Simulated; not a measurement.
# TiNi: the effect of functional

TiNi:

```
Ni Ti
1.0
     2.92707    0.00000    0.00000
     0.00000    2.92707    0.00000
     0.00000    0.00000    2.92707
Ni Ti
1 1
Direct
  0.00000 0.00000 0.00000
  0.50000 0.50000 0.50000
```

The cell comes from a database or a generator and needn't be the stable form of this composition.

The cell isn't the ideal one: volume scaled by 0.94.

Alike in all runs:

| Item | Value |
| --- | --- |
| Program | unnamed code |
| Task | single point |
| Potentials or basis | built-in PAW |
| k mesh | 9 × 9 × 9 |
| Occupations | fermi-dirac, width 0.05 eV |
| Spin | collinear spin, ferromagnetic start |
| Starting moments | [1.0, 1.0] μB |

**Question.** One run gave: pressure 8.4 GPa; moment 0.00 μB. Which functional did it use?
A. r2SCAN
B. LDA
C. PBEsol

**Answer.** C.

```csv
functional,cutoff,pressure (GPa),moment (μB)
LDA,420 eV (not typed: the program's choice for these potentials),2.1,0.00
PBEsol,420 eV (not typed: the program's choice for these potentials),8.4,0.00
r2SCAN,500 eV (not typed: the program's choice for these potentials),12.4,0.36
```

Caveats: the PAW data sets come from PBE, with cores solved anew for the run's functional, which leaves a small shift of forces and pressure; the starting moments weren't kept (some runs); the magnetic or orbital state may not be the lowest (some runs).

Wall time of the runs with 2 atoms in the input: LDA single point, 2.1 s; PBEsol single point, 2.7 s; r2SCAN single point, 9.8 s. They ran on 2 threads of Arm Neoverse V1. The times give a sense of scale, and aren't a controlled comparison. The hosts were shared with other jobs. The program was a development build.
